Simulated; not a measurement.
TePdSe: energy above lowest point as volume scale varies

All results are calculated. Free energy against uniform scaling of the volume at fixed shape and fractions; periodic cell, basis, potentials, k mesh and filling as listed.

The cell before it is scaled or strained (space group P3m1, No. 156):
```
cell vectors (Å)
   3.9405     0.0000     0.0000
  -1.9702     3.4126     0.0000
   0.0000     0.0000     5.0456
atoms (fractions of the cell vectors)
Te  0.00000  0.00000  0.73055
Pd  0.33333  0.66667  0.00891
Se  0.66667  0.33333  0.26054
```

Settings of every row: functional PBEsol; dispersion none; potentials PAW; wave cutoff 500 eV; density cutoff 2000 eV; k mesh 9x9x6; k shift 0x0x0; occupations gaussian; smearing width 0.1 eV; spin none.

Limits: coarse k mesh, up to 40 meV an atom off; no spin-orbit coupling, which can matter with elements this heavy; the cell comes from a prototype or a list of computed structures and needn't be the stable phase.

| row | volume scale | V (Å³/atom) | energy above lowest point (meV/atom) |
| --- | --- | --- | --- |
| 1 | 0.9406 | 21.273 | 1.9 |
| 2 | 0.9703 | 21.945 | 0 |
| 3 | 1 | 22.617 | 10.8 |
| 4 | 1.0297 | 23.288 | ? |
| 5 | 1.0594 | 23.96 | 62.4 |

Question: what energy above lowest point should row 4 give?

Worked fit of energy above lowest point. Take u = (V_r/V)^(2/3) − 1 with V_r = 22.281 Å³ an atom, which is twice the finite (Eulerian) strain; such expansions in the strain, on which the Birch-Murnaghan equation of state is built, carry the rest volume and the bulk modulus. The shown rows have u = 0.03134, 0.01018, -0.00993, -0.04728. Least squares give energy above lowest point = 3.97 − 533.1 × u + 14868 × u² meV/atom; a straight line predicts inner rows, each left out in turn, worse (root mean square 14 against 0.17 meV/atom). The rows lie off it by 0.0, -0.1, 0.1, 0.0. Its lowest point lies at u = 0.0179, or V = 21.69 Å³ an atom, and the curvature there gives the bulk modulus at fixed shape and fractions, B = (4/9)(1 + u)² E″(u)/V = 101 GPa. Letting shape and atoms relax would as a rule lower it, by much in layered, chain or molecular crystals. The withheld row has u = -0.02904, so the fit gives 3.97 − 533.1 × (-0.02904) + 14868 × (-0.02904)² = 32.0 meV/atom.

The calculation gave 32.2 meV/atom. The fit lies 0.2 meV/atom (0.32 % of the column's range) below it; its largest miss of a shown row is 0.1 meV/atom.

Cost: 5 timed runs behind this (inputs of 3 atoms) took 12 to 13 s of wall time each (median 12 s), on one thread of Arm Neoverse V1. The hosts were shared, and the program was a development build.
